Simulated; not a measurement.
Runs of the program on MgI2. The structure is trigonal, space group P-3m1 (No. 164). The conventional cell has a = 4.140 Å, b = 4.140 Å, c = 6.880 Å, α = 90.00°, β = 90.00°, γ = 120.00°. I (site symmetry 3m) is surrounded by 3 Mg at 2.94 Å. Around Mg (site symmetry -3m) lie 6 I at 2.94 Å.

| task | level | cell | cutoff (eV) | basis error allowed | gap on the mesh (eV) | pressure (GPa) | V0 of scaled cells (Å³/atom) | B0 (GPa) | largest force (eV/Å) |
| --- | --- | --- | --- | --- | --- | --- | --- | --- | --- |
| equation of state | PBEsol | as given | - | 0.002 eV/atom | - | - | 33.12 | 32 | - |
| equation of state | PBE | as given | - | 0.001 eV/atom | - | - | 34.78 | 29 | - |
| equation of state | r2SCAN | as given | - | 0.002 eV/atom | - | - | 34.18 | 32 | - |
| single point | PBE | atoms moved at random, drawn with an rms of 0.05 Å | 182 | 0.001 eV/atom | 3.52 | 1.3 | - | - | 0.17 |
| single point | PBE | as given | 169 | 0.001 eV/atom | (a) | (b) | - | - | 0.25 |

Alike in all rows: potentials or basis all-electron LAPW, scalar-relativistic; no spin polarisation; k mesh 8 × 8 × 4; smearing fermi-dirac 0.05 eV.

Problem. Fill in the values left out.

Solution. (a) 3.49; (b) 0.6.

Caveats: the cell's inner coordinates are idealised or old, which leaves forces on the atoms; the cell was scaled at fixed shape and fractional positions, which overstates the stiffness of a crystal with free parameters, most of all of layers and chains (some runs); this functional lacks dispersion, which binds the layers, so the pressure and a relaxed spacing across them are unreliable (some runs); spin-orbit coupling is left out, which moves the levels of the heavy elements (some runs).

A k mesh can miss the band edges, and the runs leave out spin-orbit coupling on I.

Wall time of the runs with 3 atoms in the input: PBE single point (2 runs), 8.2 to 52 s each; PBEsol equation of state, 47 s; PBE equation of state, 53 s; r2SCAN equation of state, 61 s. They ran on 2 threads of Arm Neoverse V1 or Arm Neoverse V2. Each time covers all that its run computed. The hosts were shared, and the program was a development build.
